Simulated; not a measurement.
# Hg$_{3}$S$_{2}$Cl$_{2}$: reading a single point

```xyz
14
Lattice="-4.5167 4.5167 4.5167 4.5167 -4.5167 4.5167 4.5167 4.5167 -4.5167" Properties=species:S:1:pos:R:3 pbc="T T T"
Hg    2.7362    0.0000    2.2583
Hg    1.7805    0.0000    6.7750
Hg    2.2583    2.7362    0.0000
Hg    6.7750    1.7805    0.0000
Hg    0.0000    2.2583    2.7362
Hg    0.0000    6.7750    1.7805
S     2.4191    2.4191    2.4191
S     2.0975    6.6142   -2.0975
S    -2.0975    2.0975    6.6142
S     6.6142   -2.0975    2.0975
Cl    0.0912    0.0912    0.0912
Cl   -0.0912    4.4254    0.0912
Cl    0.0912   -0.0912    4.4254
Cl    4.4254    0.0912   -0.0912
```

Method: r2SCAN, no spin polarisation; PAW, plane waves to 500 eV, 4×4×4 Γ-centred mesh, fermi-dirac occupations (width 0.0171 eV), atoms fixed.

(1) What does the stress say?

(2) Give the Bader charges.

(3) Metal or insulator? Give the gap.

(4) Which orbitals make up the band edges?

Origin: a database entry at a rescaled volume. Caveats: no spin-orbit coupling, which can shift this gap by tenths of an eV.

## Answers

(1) The pressure is -0.6 GPa (compression positive), so with the atoms held at these fractions the cell would first shrink.

(2) Bader charges in e: Hg +0.69, S -0.39, Cl -0.64. In the mean Hg gives up most and Cl takes most.

(3) The gap is 2.38 eV, direct at the points sampled. A semilocal functional usually gives too small a gap.

(4) Within 0.7 eV of the edges, the states project mainly on Cl p (55 %) and S p (31 %) below the gap and on Hg s (44 %) and S p (33 %) above it.

Run time: the run behind this (14 atoms in its input) took 4.7 min on one thread (processor not recorded). The program was a development build.
